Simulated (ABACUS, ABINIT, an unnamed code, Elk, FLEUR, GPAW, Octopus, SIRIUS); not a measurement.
# MgSe: band gap by level of theory

```
Se Mg
1.0
     0.00000    2.72550    2.72550
     2.72550    0.00000    2.72550
     2.72550    2.72550    0.00000
Se Mg
1 1
Direct
  0.50000 0.50000 0.50000
  0.00000 0.00000 0.00000
```

```csv
rung,level,program and potentials,cutoff (eV),k mesh,task,core time,chip,band gap (eV),notes
GGA,PBEsol,"unnamed code, PAW datasets made for the crystal",160,6 × 6 × 6,single point,1.9 s,Arm Neoverse V2,1.77,4 valence electrons an atom on average
GGA,PBEsol,"unnamed code, all-electron LAPW, scalar-relativistic",-,8 × 8 × 8,single point,2.4 s,Intel Xeon 6975P-C Granite Rapids,1.77,-
GGA,PBE,"unnamed code, PAW datasets made for the crystal",160,6 × 6 × 6,single point,2.7 s,AMD EPYC 7R43 Zen 3,1.82,4 valence electrons an atom on average
LDA,LDA,"unnamed code, all-electron LAPW, scalar-relativistic",-,8 × 8 × 8,band structure,6.7 s,Arm Neoverse V1,1.66,-
GGA,PBEsol,"GPAW, PAW data sets generated for this functional",800,8 × 8 × 8,single point,-,Intel Xeon 6975P-C Granite Rapids,1.78,8 valence electrons an atom on average
LDA,LDA,"FLEUR, all-electron, FLAPW",-,8 × 8 × 8,band structure,-,Intel Xeon 6975P-C Granite Rapids,1.66,-
LDA,LDA,"GPAW, the program's PAW data sets (release 1.2.1) made for this functional",800,8 × 8 × 8,band structure,-,Intel Xeon 6975P-C Granite Rapids,1.66,8 valence electrons an atom on average
LDA,LDA,"ABINIT, JTH PAW LDA v2.0",517,8 × 8 × 8,band structure,-,Intel Xeon Platinum 8488C Sapphire Rapids,1.65,8 valence electrons an atom on average
GGA,PBEsol,"ABINIT, JTH PAW PBE v2.0",517,8 × 8 × 8,band structure,-,Intel Xeon Platinum 8488C Sapphire Rapids,1.75,potentials made for PBE; 8 valence electrons an atom on average
GGA,PBEsol,"ABACUS, PseudoDojo NC SR 0.5 PBE stringent, plane waves",1429,6 × 6 × 6,single point,-,Intel Xeon Platinum 8375C Ice Lake,1.77,potentials made for PBE; 17 valence electrons an atom on average
GGA,PBEsol,"FLEUR, all-electron, FLAPW",-,8 × 8 × 8,band structure,-,Arm Neoverse V1,1.77,-
GGA,PBEsol,"Elk, all-electron APW+lo, large basis",-,8 × 8 × 8,single point,-,Intel Xeon Platinum 8375C Ice Lake,1.77,-
GGA,PBEsol,"SIRIUS, PseudoDojo 0.4.1 PBEsol standard (scalar relativistic)",1177,8 × 8 × 8,single point,-,AMD EPYC 7571,1.77,13 valence electrons an atom on average
meta-GGA,r2SCAN,"GPAW, GPAW PAW data sets (gpaw-data 1.2.1)",800,8 × 8 × 8,band structure,-,Arm Neoverse V1,2.51,potentials made for PBE; 8 valence electrons an atom on average
GGA,PBEsol,"Octopus, pseudodojo_pbesol (PseudoDojo 0.4, PBEsol)",-,8 × 8 × 8,single point,-,Arm Neoverse V2,1.77,13 valence electrons an atom on average
```

Times are single runs on shared hosts and different chips, so they are rough; meshes, cutoffs and the tasks' sizes weigh on the time. All rows: no spin polarisation. Gaps are the least found on the k mesh or the band path, and a mesh can miss the band edges. The cell comes from a database and isn't always the measured one. Meshes differ between rows, which moves values too. All levels ran on this one cell, unrelaxed unless noted. Meshes are those of the run's cell of 2 atoms unless a note names another. Runs on faulty files, with rough fits or with known faults for this quantity aren't shown. No row holds spin-orbit coupling.

By rung: LDA 1.65 to 1.66; GGA 1.75 to 1.82; meta-GGA 2.51 (eV).

The gap of rock-salt MgSe depends far more on the functional than on the program or the treatment of the core. With PBEsol, all rows fall between 1.75 and 1.78 eV, and datasets with only 4 valence electrons an atom match the all-electron 1.77 eV, so explicit semicore states such as Se 3d hardly matter for this gap at this geometry. The valence band top is mainly Se 4p, while the conduction states are largely cation-derived with some anion admixture. On the fixed cell, the gap rises from LDA through PBEsol to PBE, in line with the increasing strength of their gradient corrections. The larger step to 2.51 eV with r2SCAN probably reflects its dependence on the kinetic-energy density: its orbital-dependent potential lets the generalised Kohn-Sham gap include part of the derivative discontinuity missing from LDA and GGA gaps. Those local and semilocal values should therefore be read as underestimates of the fundamental gap, and their close agreement between programs shows numerical consistency, not accuracy against experiment.
